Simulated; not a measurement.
Simulated. Plane-wave DFT: an element X is put into a periodic supercell of the crystal below and the atoms relax. X is one of the candidates, and is told by the neutral defect's formation energy over the elements (uncorrected), its moments where the run had spin, and its relaxed neighbours, eight at most.

```
cell
1.0
     0.0000    2.8659    2.8659
     2.8659    0.0000    2.8659
     2.8659    2.8659    0.0000
Zn Se
1 1
Direct
  0.0000 0.0000 0.0000
  0.7500 0.7500 0.7500
```

- host atoms in supercell: 54
- functional: PBE
- wave cutoff: 420 eV
- k mesh: 2, 2, 2
- k shift: 0, 0, 0 mesh steps
- gaussian smearing: 0.02 eV
- start displacement: 0 angstrom
- electrons started on: no chosen atoms
- candidate elements: F, Ca, Sr, In, Hf, Pb
- found formation energy: -1.003 eV
- found largest move from host sites: 0.363 angstrom

```json
{"supercell vector": "A", "supercell times a (host cell vectors)": "0", "supercell times b (host cell vectors)": "3", "supercell times c (host cell vectors)": "0"}
{"supercell vector": "B", "supercell times a (host cell vectors)": "0", "supercell times b (host cell vectors)": "0", "supercell times c (host cell vectors)": "3"}
{"supercell vector": "C", "supercell times a (host cell vectors)": "3", "supercell times b (host cell vectors)": "0", "supercell times c (host cell vectors)": "0"}
```

| change element | change kind | change place a (host cell vectors) | change place b (host cell vectors) | change place c (host cell vectors) |
| --- | --- | --- | --- | --- |
| X | on Zn | 0 | 1 | 1 |

| found neighbour element | found neighbour distance (angstrom) |
| --- | --- |
| Se | 2.845 |
| Se | 2.845 |
| Se | 2.845 |
| Se | 2.845 |

Which element is X?

Sr.

Caveats: the atoms kept the symmetry of the start, so a distorted state could lie lower; the supercell is small.

Time and hardware: 4 timed runs behind this (inputs of 2 to 54 atoms) took 1.3 s to 3.3 min of wall time each, on 8 threads of Arm Neoverse V1. Of these: PBE cell relaxation (2 atoms), 2.2 s; PBE single point (54 atoms), 24 s; PBE relaxation (54 atoms), 3.3 min. Launch command: `dft run input.yaml --threads 8 --pin off --max-ram 16384MiB --backend cpu --events-out ev --progress --plain --runs-dir out`. This isn't a like-for-like benchmark. The machines were shared with other jobs. The program was a development build.
